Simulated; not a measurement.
## Does relaxation matter for the field gradients of SnS with fluorine replacing S?

Start: a supercell of SnS (space group Cmcm) built from a Materials Project structure (computed, not necessarily an observed phase), with all atoms left at the host's positions.

```cif
data_Sn12S11F
_symmetry_space_group_name_H-M 'Amm2'
_symmetry_Int_Tables_number 38
_cell_length_a 8.1806
_cell_length_b 12.2713
_cell_length_c 11.7962
_cell_angle_alpha 90.000
_cell_angle_beta 90.000
_cell_angle_gamma 90.000
loop_
_atom_site_label
_atom_site_type_symbol
_atom_site_symmetry_multiplicity
_atom_site_Wyckoff_symbol
_atom_site_fract_x
_atom_site_fract_y
_atom_site_fract_z
Sn1 Sn 2 b 0.5000 0.5000 0.7051
Sn2 Sn 2 a 0.0000 0.5000 0.7051
Sn3 Sn 4 e 0.5000 0.6667 0.2051
Sn4 Sn 4 d 0.0000 0.6667 0.2051
Sn7 Sn 4 c 0.2500 0.5000 0.9616
Sn9 Sn 8 f 0.2500 0.6667 0.4616
F F 2 b 0.5000 0.5000 0.4872
S14 S 2 a 0.0000 0.5000 0.4872
S15 S 4 e 0.5000 0.6667 0.9872
S16 S 4 d 0.0000 0.6667 0.9872
S19 S 4 c 0.2500 0.5000 0.1795
S21 S 8 f 0.2500 0.6667 0.6795
```

One atom of each set is listed; the run and its k-mesh use a cell of 24 atoms with edges of 8.51, 11.80, 8.18 Å.

Computed with an electronic-structure code: DFT, PBE, plane waves and PAW, scalar-relativistic, 420 eV cutoff, Γ-centred 3×3×3 k-points, Fermi–Dirac smearing 0.01 eV, cell charge +1.

The largest force at the start is 0.86 eV/Å. Relaxing the ions at fixed cell moves them by 0.468 Å at most (atom 13, F) and 0.133 Å rms.

| site | moved (Å) | first shell before | first shell after | V_zz before (10²¹ V/m²) | η before |
| --- | --- | --- | --- | --- | --- |
| Sn1 | 0.018 | 1 F at 2.57 Å, 4 S at 2.91 Å | 1 F at 2.12 Å, 4 S at 2.87 Å | 11.90 | 0.05 |
| Sn3 | 0.047 | 5 S at 2.57–2.91 Å | 5 S at 2.64–3.01 Å | -17.01 | 0.04 |
| Sn4 | 0.059 | 5 S at 2.57–2.91 Å | 5 S at 2.65–2.97 Å | -17.00 | 0.04 |
| Sn7 | 0.127 | 5 S at 2.57–2.91 Å | 5 S at 2.58–3.12 Å | -17.96 | 0.06 |
| Sn9 | 0.066 | 4 S at 2.57–2.91 Å; also 1 F at 2.91 Å | 4 S at 2.59–2.99 Å; also 1 F at 3.04 Å | -19.95 | 0.59 |
| F | 0.468 | 5 Sn at 2.57–2.91 Å | 1 Sn at 2.12 Å | 1.51 | 0.02 |
| S14 | 0.005 | 5 Sn at 2.57–2.91 Å | 5 Sn at 2.64–2.86 Å | 0.39 | 0.92 |
| S15 | 0.089 | 5 Sn at 2.57–2.91 Å | 5 Sn at 2.64–2.99 Å | -0.47 | 0.11 |
| S16 | 0.219 | 5 Sn at 2.57–2.91 Å | 5 Sn at 2.65–3.12 Å | -0.83 | 0.21 |
| S19 | 0.097 | 5 Sn at 2.57–2.91 Å | 5 Sn at 2.58–3.01 Å | -0.16 | 0.37 |
| S21 | 0.051 | 5 Sn at 2.57–2.91 Å | 5 Sn at 2.59–2.97 Å | 1.08 | 0.58 |

Question: What are V_zz and η after the relaxation?

Answer: 

```json
{"site": "Sn1", "V_zz after": "-6.15", "η after": "0.06", "change of V_zz": "-18.05"}
{"site": "Sn3", "V_zz after": "-12.31", "η after": "0.04", "change of V_zz": "+4.70"}
{"site": "Sn4", "V_zz after": "-10.99", "η after": "0.00", "change of V_zz": "+6.01"}
{"site": "Sn7", "V_zz after": "-16.79", "η after": "0.11", "change of V_zz": "+1.17"}
{"site": "Sn9", "V_zz after": "-17.37", "η after": "0.14", "change of V_zz": "+2.58"}
{"site": "F", "V_zz after": "6.84", "η after": "0.06", "change of V_zz": "+5.33"}
{"site": "S14", "V_zz after": "1.39", "η after": "0.76", "change of V_zz": "+1.00"}
{"site": "S15", "V_zz after": "-2.23", "η after": "0.35", "change of V_zz": "-1.76"}
{"site": "S16", "V_zz after": "-3.00", "η after": "0.10", "change of V_zz": "-2.17"}
{"site": "S19", "V_zz after": "-1.07", "η after": "0.18", "change of V_zz": "-0.91"}
{"site": "S21", "V_zz after": "-1.14", "η after": "0.44", "change of V_zz": "-2.22"}
```

The largest change of V_zz is on Sn1, from 11.90 to -6.15. Small gradients that grow severalfold: S15 (-0.47 to -2.23), S14 (0.39 to 1.39), S19 (-0.16 to -1.07). Where |V_zz| stays above 0.1 and the axes keep their order, η moves most on S14, from 0.92 to 0.76. On Sn9, S15, S19 V_xx and V_yy change places (or their axes turn by over 50°), so the two values of η hide a larger change. V_zz changes sign on Sn1 (same axis), S21 (axis turned by 14°). The table leaves out 1 of the 12 sites, with |V_zz| up to 17.13; their tensors move by 3.94 at most along any direction. The statements above cover all sites. The host's own positions weren't relaxed first, so part of the change far from the defect can be the host's relaxation.

The defect repeats with the cell of 24 atoms, so it feels its images: sites between two images don't show the values beside a lone defect, and zeros or small values of η there can come from the images' arrangement. S and Sn carry a gradient in the pure host already, so the values there aren't the defect's effect alone. A uniform background compensates the cell's charge. Without spin–orbit coupling (the program notes it for Sn) the gradients can shift by some per cent, and by up to a factor of two, as the program warns.
Before: With a gap of 0.7 eV on this mesh, small gradients can still move by 0.1 × 10²¹ V/m² or more as the k-mesh gets denser. The neighbours have not yet relaxed around the defect (largest force 0.86 eV/Å), so a real crystal will differ.
After: The relaxation keeps the site symmetry mm2 of the start, so the impurity can move only along its axis; a start off the site could end lower.

Timing: of two timed runs behind this (inputs of 24 atoms), the shorter took 2.3 min of wall time and the longer 10 min, on one thread of Arm Neoverse V1. Launch command: `dft run input.yaml --threads 1 --pin off --max-ram 3072MiB --backend cpu --events-out ev --progress --plain --runs-dir out`. The machines were shared, and the program was a development build.
